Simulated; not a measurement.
## InP: what symmetry allows forces and stress to be

```
In P
1.0
    -0.01254    2.80950    3.07521
     2.80088    0.00000    3.06267
     2.81343    2.80950   -0.01254
In P
1 1
Cartesian
  0.0000 0.0288 0.0000
  4.2013 4.1855 4.5940
```

All numbers below come from DFT PBE, scalar-relativistic, plane waves, PAW.

Plane waves to 420 eV, a k mesh through Γ of 8×8×8 on the computed 2-atom cell and Gaussian smearing (0.02 eV); no spin polarisation.

This distorted cell has space group C2, with 2 operations.

Without a calculation: in which directions can each atom feel a force?

A force must be left unchanged by every operation that keeps its atom in place, so it lies in the space that those operations leave fixed. Atoms that the group maps onto each other feel forces of one size.
```tsv
atom	site symmetry	operations at the site	equivalent to atom	allowed force (Cartesian)
In1	2	2	1	along (0.00, 1.00, 0.00)
P2	2	2	2	along (0.00, 1.00, 0.00)
```

That leaves 2 independent force components of 6, tied by 1 condition that the forces sum to zero, so 1 remains. A relaxation in this cell that keeps the symmetry moves the atoms in these directions alone.

And the stress tensor?

It must be invariant under the point group, which leaves 4 independent components: yz, xy vanish.

Do the computed values obey this?

Yes. Forces (eV/Å):
```
In1  0.000 -0.405  0.000
P2   0.000  0.405  0.000
```

Stress (GPa, compression positive, xx yy zz yz xz xy): 7.34 7.25 3.18 0.00 -1.21 0.00. The program imposes the same operations on density, forces and stress, so this confirms the analysis and is no independent test of the calculation.

Timing: the PBE single point behind this (2 atoms in its input) needed 12 s on one thread (processor not recorded). Command: `dft run input.yaml --threads 1 --pin off --max-ram 1331MiB --backend cpu --events-out ev --progress --plain --runs-dir out`. The program was a development build.
